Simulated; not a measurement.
## Energy ranking of Ca2Bi structures

Level of theory: DFT PBE, scalar-relativistic, plane waves, PAW. All cells share a 420 eV cutoff and Γ-centred k meshes spaced at most about 0.3 Å⁻¹ (about 0.25 or finer for metals, 2π included). No spin polarisation.

The zero of energy is the elements' standard structures at the same level; no fitted shifts are applied.

All energies are static (0 K, no zero-point motion). Only the structures computed here compete, so a lower one can exist. Spin–orbit coupling, which can matter for Bi, is left out.

Invented guesses and database cells were relaxed alike, and ends that match in structure were merged. ΔE counts from the first row. Coordination counts all near atoms (those within 1.25 times the shortest distance at each site; a plus sign parts nearer from farther groups; a slash parts the counts of unlike sites). The ends were matched against large subsets of the Crystallography Open Database and the Materials Project, so a missing match doesn't prove that a structure is unreported.

```
#                             reached from       type and space group  atoms  Å³/atom      coordination  ΔE (meV/atom)  gap on mesh (eV)  in databases
1               a cell as deposited in COD           I4/mmm (No. 139)      6     33.6    Ca 9/8+4, Bi 9              0              0.00           COD
2                      Cu2As type (P4/nmm)    Cu2Sb, P4/nmm (No. 129)      6     33.6  Ca 5+4/8+4, Bi 9             96              0.00      no match
3                              random cell  fluorite, Fm-3m (No. 225)      3     36.1      Ca 4+6, Bi 8            122              0.00      no match
4  Ag2S type (P2_1/m), changed on relaxing              Cmcm (No. 63)      6     32.5   Ca 11/14, Bi 11            147              0.00      no match
5                anti-quartz type (P3_221)           P3_221 (No. 154)      9     36.7      Ca 3+5, Bi 6            239              0.00      no match
```

The lowest: Space group I4/mmm (No. 139), tetragonal, a = 4.863 Å, c = 17.031 Å. Ca on a site of symmetry mmm has 4 Bi at 3.36 Å, 4 Ca at 3.44 Å and 4 Ca at 3.83 Å; around Ca on a site of symmetry 4mm lie 1 Bi at 3.23 Å, 4 Bi at 3.50 Å and 4 Ca at 3.83 Å; Bi is surrounded by 9 Ca at 3.23–3.50 Å. Its energy over the elements is −0.78 eV/atom. It is a structure that the Crystallography Open Database (COD) lists.

```cif
data_structure
_symmetry_space_group_name_H-M 'I4/mmm'
_symmetry_Int_Tables_number 139
_cell_length_a 4.8629
_cell_length_b 4.8629
_cell_length_c 17.0310
_cell_angle_alpha 90.000
_cell_angle_beta 90.000
_cell_angle_gamma 90.000
_cell_volume 402.74
loop_
_atom_site_label
_atom_site_type_symbol
_atom_site_symmetry_multiplicity
_atom_site_Wyckoff_symbol
_atom_site_fract_x
_atom_site_fract_y
_atom_site_fract_z
_atom_site_occupancy
Ca1 Ca 4 c 0.00000 0.50000 0.00000 1
Ca2 Ca 4 e 0.00000 0.00000 0.32628 1
Bi1 Bi 4 e 0.00000 0.00000 0.13650 1
```

The second: Space group P4/nmm (No. 129), tetragonal, a = 4.847 Å, c = 8.594 Å. Ca on a site of symmetry -4m2 has 4 Bi at 3.33 Å, 4 Ca at 3.43 Å and 4 Ca at 3.89 Å; Ca on a site of symmetry 4mm has 1 Bi at 3.27 Å, 4 Bi at 3.51 Å, 4 Ca at 3.89 Å and 4 Ca at 4.24 Å; Bi has 9 Ca at 3.27–3.51 Å. Counting all near atoms, the first has Ca 9/8+4, Bi 9 and the second has Ca 5+4/8+4, Bi 9. Cells relaxed within their symmetry can be saddle points. Some types were kept out of the candidates beforehand, so the set may lack a known form.
